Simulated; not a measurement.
# C: relaxation

Where does the structure settle? Runs: cell and atoms relaxed (PAW).

Computed with an electronic-structure code (DFT LDA, frozen-core PAW, scalar-relativistic unless said, unless a step's input says otherwise).

11 further runs of the same task are left out: 11 set aside as unsound or not needed.

## 1. The system as given

It takes space group R-3m (No. 166, trigonal). The conventional cell has a = 2.456 Å, b = 2.456 Å, c = 10.041 Å, α = 90.00°, β = 90.00°, γ = 120.00°. Around C (site symmetry 3m) lie 3 C at 1.42 Å.

Coordinates:

```
C
1.0
     1.22803    0.70900    3.34701
    -1.22803    0.70900    3.34701
     0.00000   -1.41801    3.34701
C
2
Direct
  0.83600 0.83600 0.83600
  0.16400 0.16400 0.16400
```

Cartesian axes are those of the input's lattice vectors. The structure goes back to a database entry.

## 2. Cell and atoms relaxed, PAW

input.yaml

```yaml
crystal:
  lattice:
    - [1.2280287114, 0.7090027071, 3.3470114498]
    - [-1.2280287114, 0.7090027071, 3.3470114498]
    - [0.0, -1.4180054142, 3.3470114498]
  atoms:
    - { symbol: C, position: [0.836, 0.836, 0.836] }
    - { symbol: C, position: [0.164, 0.164, 0.164] }
kpoints:
  mp_grid: { grid: [16, 16, 16] }
scf:
  occupations: { method: fermi_dirac, width: 0.05 }
hamiltonian:
  xc: lda
  pseudopotentials: { kind: paw }
relax:
  f_tol: 0.002
  max_steps: 80
  cell: {}
output:
  forces: true
  stress: true
```

Started as:

```sh
> dft run input.yaml --threads 1 --pin off --max-ram 3072MiB --backend cpu --events-out ev --progress --plain --runs-dir out
```

Q: Predict the outcome of this session. Wanted: cell; volume.

The runs gave:

```
quantity                                                                      value
    cell  a = 3.623 Å, b = 3.623 Å, c = 3.623 Å, α = 39.44°, β = 39.44°, γ = 39.44°
  volume                                                              8.635 Å³/atom
```

**Reading.** The volume changes by -1.2 %. Cautions: frozen-core PAW files fitted under PBE, their cores solved anew for the functional of the run; no dispersion correction, so the spacing and stiffness between layers or molecules are poor.

**Sources of the measured values.**

Fullerene $\mathrm{C_{60}}$: measured properties of the molecular solid

The space group $R\bar{3}m$ belongs to the rhombohedral polymer of $\mathrm{C_{60}}$, but the values below describe unpolymerised molecules, whose pure solid is face-centred cubic at room temperature. The Raman pentagon-pinch mode shows this for the films in which it was measured, since in the polymer it lies roughly $60\ \mathrm{cm^{-1}}$ lower.

That mode, $A_g(2)$, was found at $1465\ \mathrm{cm^{-1}}$ in a 160 nm film on Si(100), with 514.5 nm excitation [3], and at $1468\ \mathrm{cm^{-1}}$ in a film between gold mirrors, where tuning the cavity enhanced it selectively [4]. Calibration or laser heating could account for the difference. The cavity spectra also gave the lowest $H_g$ mode at $270\ \mathrm{cm^{-1}}$ and the breathing mode $A_g(1)$ at $495\ \mathrm{cm^{-1}}$ [4]. All three were measured at room temperature. Anharmonicity places the observed pinch mode below its harmonic frequency, by roughly 1 to 2%.

Neutral $\mathrm{C_{60}}$ segregated within nominal $\mathrm{Na_2C_{60}}$ absorbs in the infrared at $1428\ \mathrm{cm^{-1}}$, the $T_{1u}(4)$ mode, at room temperature [2]. In the same material, a $^{13}\mathrm{C}$ NMR line at 143 ppm relative to TMS, which appeared with a repetition time of 250 s, was assigned to the neutral molecules [2].

The optical absorption edge of an unirradiated 230 nm film on quartz gave a gap of 1.97 eV; reported gaps run from about 1.5 eV in highly crystalline films to 2.3 eV in highly disordered ones [3]. Two-photon photoemission from a film on graphite gave a HOMO–LUMO separation of 2.9 eV, read from peak to peak for the outermost layer and dependent on the assignment of one peak to the LUMO of the neutral molecule [1]. The paper holds that it exceeds the bulk gap because surface molecules have fewer neighbours, but the bulk gap it cites was taken from thresholds, not peaks [1]; peak-to-peak separations from direct and inverse photoemission are larger, roughly 3.5 eV. The optical and transport gaps are different quantities: electron–hole attraction lowers the optical gap below the transport gap. Photoelectron spectroscopy put the HOMO onset 1.8 eV below the Fermi level on graphite [1].

The C 1s binding energy was 284.6 eV in air-exposed powder pressed into a pellet [5], and 285.0 eV for the fitted $sp^2$ component of a partly surface-oxidised powder [6]. Energy referencing and peak fitting may both contribute to the difference. In X-ray absorption by free-standing crystallites, the last $\pi^*$ peak lies at 288.5 eV, assigned to an $a_g$ orbital with the help of calculation [5].

Sources

[1] "Direct observation of photocarrier electron dynamics in C60 films on graphite by time-resolved two-photon photoemission" (2016, doi:10.1038/srep35853)
[2] "Phase segregation on the nanoscale in Na2C60" (2006, arXiv:cond-mat/0607245)
[3] "Swift Heavy Ion Induced Modification Studies of C60 Thin Films" (2002, arXiv:cond-mat/0207602)
[4] "Microcavity Enhanced Raman Spectroscopy of Fullerene C60 Bucky Balls" (2020, doi:10.3390/s20051470)
[5] "Spectromicroscopy of C60 and azafullerene C59N: Identifying surface adsorbed water" (2016, doi:10.1038/srep35605)
[6] "Fullerene Rosette: Two-Dimensional Interactive Nanoarchitectonics and Selective Vapor Sensing" (2022, doi:10.3390/ijms23105454)

Cost: 12 timed runs behind this (inputs of 2 atoms) needed 1 to 39 s of wall time each (median 3.5 s), on one thread of Intel Xeon 6975P-C (Granite Rapids). For example: LDA relaxation, 13 s; LDA band structure, 39 s. This isn't a like-for-like benchmark. The hosts were shared, so the times are rough. The program was a development build.
